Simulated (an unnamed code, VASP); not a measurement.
**One calculation of Cr, two programs**

INCAR

```
SYSTEM = Cr
  PREC = Accurate
  ENCUT = 520
  EDIFF = 1E-7
  ISMEAR = 0
  SIGMA = 0.15
  LREAL = .FALSE.
  LASPH = .TRUE.
  NELM = 60
  ALGO = Fast
  ISIF = 2
  LWAVE = .FALSE.
  LCHARG = .FALSE.
  GGA = PE
  NBANDS = 12
```

File KPOINTS:

```
Automatic mesh
0
G
  24 24 24
  0 0 0
```

The input POSCAR:

```
Cr
1.0
   -1.3265940000      1.3265940000      1.3265940000
    1.3265940000     -1.3265940000      1.3265940000
    1.3265940000      1.3265940000     -1.3265940000
Cr
1
Direct
    0.0000000000      0.0000000000      0.0000000000
```

Input for the unnamed code:

```yaml
crystal:
  lattice:
    - [-1.326594, 1.326594, 1.326594]
    - [1.326594, -1.326594, 1.326594]
    - [1.326594, 1.326594, -1.326594]
  atoms:
    - { symbol: Cr, position: [0.0, 0.0, 0.0] }
basis:
  ecutwfc: 420
kpoints:
  mp_grid: { grid: [24, 24, 24] }
hamiltonian:
  xc: pbe
scf:
  occupations: { method: gaussian, width: 0.15 }
output:
  forces: true
  stress: true
  eigenvalues: true
```

Change from the starting cell: strain -0.080 along x and y, -0.080 along z, atoms carried along.

Alike in both runs: task single point; functional PBE; k mesh 24 × 24 × 24; occupations gaussian, width 0.15 eV; no spin polarisation.

```csv
,VASP,unnamed code
version,VASP 6.6.1,unnamed code
potentials or method,"VASP PAW PBE potentials, release 64 (Cr_pv)","scalar-relativistic, plane waves, PAW"
plane-wave cutoff (eV),520,420
valence electrons in the cell,12,14
```

The unnamed code gave:

```
gap on the k mesh at the Fermi level (eV) : none
pressure (GPa)                            : 85.2
```

Task: What did VASP give for the same quantities?

Result: gap on the k mesh at the Fermi level (eV): none; pressure (GPa): 85.3.

A gap of «none» marks a metal or a gap that the smearing closes. The functional is the same, so the differences come from potentials, cutoffs and numerics. The two sets of potentials don't hold the same shells in valence.

Caveats: the cell as given lies far from equilibrium; so large a pressure means that the cell lies far from this level's equilibrium, or that cutoff or potentials fall short (VASP); the run has no spin polarisation. Spin polarisation is off, so any magnetic state and its effect on volume and gap are missing.

Time and hardware:

|  | unnamed code | VASP |
| --- | --- | --- |
| wall time | 2.3 s | not given |
| run on | 1 thread | 1 core |
| processor | Arm Neoverse V2 | Intel Xeon 6975P-C (Granite Rapids) |
| launch command | `dft run input.yaml --threads 1 --pin off --max-ram 2560MiB --backend cpu --events-out ev --progress --plain --runs-dir out` | `mpirun -np 1 vasp_std > vasp.out` |

Each run was timed once on a host shared with other jobs, which can slow it. A time includes anything else that the run computed. The unnamed code was a development build. These times show the scale of the cost.
